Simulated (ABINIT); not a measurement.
Runs of ABINIT 10.8.3 (patched build) on ZnAg. It takes space group Pm-3m (No. 221, cubic). The conventional cell has a = 3.156 Å, b = 3.156 Å, c = 3.156 Å, α = 90.00°, β = 90.00°, γ = 90.00°. Around Ag (site symmetry m-3m) lie 8 Zn at 2.73 Å. Around Zn (site symmetry m-3m) lie 8 Ag at 2.73 Å. 

```tsv
task	level	potentials or basis	cell	k mesh	cutoff (eV)	smearing	cell freedom (optcell)	optimiser (ionmov)	cutoff smearing ecutsm (Ha)	force stop (Ha/bohr)	stop of the response cycle (tolvrs)	gap on the mesh (eV)	pressure (GPa)
relaxation of cell and atoms	PBEsol	PseudoDojo NC SR PBEsol v0.4.1 standard	relaxed	6 × 6 × 6	1143	fermi-dirac 0.05 eV	2	2	0.5	2e-05	-	none	0.0
phonons	LDA	PseudoDojo NC SR LDA v0.4.1 standard	as given	10 × 10 × 10	1088	gaussian 0.1 eV	-	-	-	-	1e-08	none	-8.6
single point	LDA	PseudoDojo NC SR LDA v0.4.1 standard	as given	6 × 6 × 6	1088	fermi-dirac 0.05 eV	-	-	-	-	-	none	-8.0
single point	PBEsol	PseudoDojo NC SR PBEsol v0.4.1 standard	cell relaxed	6 × 6 × 6	1143	fermi-dirac 0.05 eV	-	-	-	-	-	none	(a)
optical spectrum	PBEsol	PseudoDojo NC SR PBEsol v0.4.1 standard	cell relaxed at zero pressure by an earlier run	12 × 12 × 12, shifted	1143	methfessel-paxton 0.136 eV	-	-	0.5	-	-	-	-0.7
```

Alike in all rows: no spin polarisation.

Problem. Estimate the missing entries.

Solution. (a) -0.1.

Caveats: the cell is more than 3 GPa from zero pressure, which shifts response properties (some runs); the intraband (Drude) term is left out (some runs); spectra need much finer meshes, so this one isn't converged (some runs); independent-particle spectra lack excitons (some runs).

A k mesh can miss the band edges, and the runs leave out spin-orbit coupling on Ag.

A gap of «none» marks a metal or a gap under the smearing width.

Cost: 5 timed runs behind this took 9.6 s to 3.8 min of wall time each (median 2.3 min), on 1 to 4 threads or MPI ranks of Arm Neoverse V2 or Intel Xeon 6975P-C (Granite Rapids). Of these: LDA single point (2 atoms), 9.6 s on 4 MPI ranks; PBEsol single point (2 atoms), 22 s on one thread; PBEsol cell relaxation (2 atoms), 2.3 min on one thread; LDA phonon run, 2.6 min on 4 MPI ranks. The times give a sense of scale, and aren't a controlled comparison. The hosts were shared, so the times are rough.
